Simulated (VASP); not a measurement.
Runs of VASP 6.6.1 on YHg. The structure is cubic, space group Pm-3m (No. 221). Conventional cell: a = 3.680 Å, b = 3.680 Å, c = 3.680 Å, α = 90.00°, β = 90.00°, γ = 90.00°. Hg (site symmetry m-3m) has 8 Y at 3.19 Å as nearest neighbours. Y (site symmetry m-3m) has 8 Hg at 3.19 Å as nearest neighbours. 

```tsv
level	gap on the mesh (eV)	pressure (GPa)	relaxed volume (Å³/atom)
optB88-vdW	none	0.0	25.44
RPBE	none	0.0	(b)
rev-vdW-DF2	none	0.0	25.11
AM05	none	0.0	(a)
PW91	none	0.0	25.85
BLYP	none	0.0	27.19
PBE	none	0.0	25.87
SCAN	none	0.0	24.72
r2SCAN	none	0.0	25.41
vdW-DF-cx	none	0.0	24.68
PBEsol	none	0.0	(c)
revPBE	none	0.0	26.48
```

Alike in all rows: task relaxation of cell and atoms; potentials or basis VASP PAW PBE potentials, release 64 (Hg, Y_sv); no spin polarisation; cell relaxed; k mesh 7 × 7 × 7; cutoff (eV) 600; smearing fermi-dirac 0.05 eV.

Problem. Estimate the missing entries.

Solution. (a) 24.74; (b) 26.73; (c) 24.62.

Caveats: the PAW data sets were made with another functional, which shifts forces and pressure a little (some runs).

A k mesh can miss the band edges, and the runs leave out spin-orbit coupling on Hg, Y.

A gap of «none» marks a metal or a gap under the smearing width.

Cost: 12 timed runs behind this (inputs of 2 atoms) needed 28 s to 4.1 min of wall time each (median 58 s), on one MPI rank of AMD EPYC 9R45 (Zen 5). Among them: PBEsol cell relaxation, 28 s; revPBE cell relaxation, 33 s; BLYP cell relaxation, 78 s; SCAN cell relaxation, 4.1 min. The times give a sense of scale, and aren't a controlled comparison. The hosts were shared, so the times are rough.
